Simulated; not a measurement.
## WN2 (R-3m), stationary points along a deformation path

These are results of an electronic-structure code, DFT LDA, scalar-relativistic, plane waves, PAW, not measurements. The runs took a 420 eV cutoff, a Γ-centred 24×24×24 mesh and Gaussian smearing (0.15 eV). Spin–orbit coupling is left out, which can shift energies with elements as heavy as these. No spin polarisation. Energies are free energies at this smearing, counted from the undisturbed cell; pressure is positive in compression.

Reference structure (as given, not relaxed at this level; it stands at -28.3 GPa, and it needn't be the usual structure):

```
W N
1.0
     1.44500    0.83427    5.46667
    -1.44500    0.83427    5.46667
     0.00000   -1.66854    5.46667
W N
1 2
Direct
  0.00000 0.00000 0.00000
  0.17700 0.17700 0.17700
  0.82300 0.82300 0.82300
```

At fixed volume and fractional coordinates, lengths along (0.000, 0.000, 1.000) are scaled against those across it; ρ is that ratio over its starting value. V = 13.180 Å³/atom. Δσ is the stress along the axis less the mean stress across it (compression positive).

```
    ρ  ΔE (meV/atom)  Δσ (GPa) space group
0.800          -76.5    -20.48         R-3m
0.850          -18.5    -14.40         R-3m
0.920           18.7     -1.41         R-3m
0.960           14.3      4.57         R-3m
1.000            0.0      8.02         R-3m
1.050          -26.4     11.81         R-3m
1.100          -60.8     14.95         R-3m
```

**Question.** How does the stress give the slope of the energy, and where is the energy stationary?

**Answer.** Along the path d ln(length) is 2/3 d ln ρ on the axis and −1/3 d ln ρ across it, so dE/d ln ρ = −(2/3) V Δσ: the energy falls with ρ where Δσ is positive. Δσ vanishes or changes sign between ρ = 0.920 and 0.960, a maximum (near 0.93 by linear interpolation). Pairs of stationary points between two samples would go unseen, and could change a minimum read from distant neighbours into a maximum.

**Question.** Integrate that slope from ρ = 1 to 0.850 by the trapezoid rule.

**Answer.** With V/N in Å³ and 1 eV/Å³ = 160.2 GPa the slopes at ρ = 1.000, 0.960, 0.920, 0.850 are -440, -251, 78, 790 meV/atom per unit of ln ρ. The steps add 14.1 + 3.7 + (-34.3) = -16.5 meV/atom, against -18.5 from the energies; the trapezoid rule misses the curvature of the slope within each step.

**Question.** Is the start the lowest point of the path?

**Answer.** No: ρ = 0.800 lies 76.5 meV/atom lower, behind a rise of at least 18.7 meV/atom. Volume and inner coordinates are held, so a relaxed structure there would lie lower still.

Forces appear on the atoms along this scan, and letting them relax would lower the energy and soften the response. In a metal these slopes depend on the k mesh and the smearing.

Cost: 7 runs of about 3.4 core-minutes in all, on Intel Xeon 6975P-C (Granite Rapids) (shared hosts).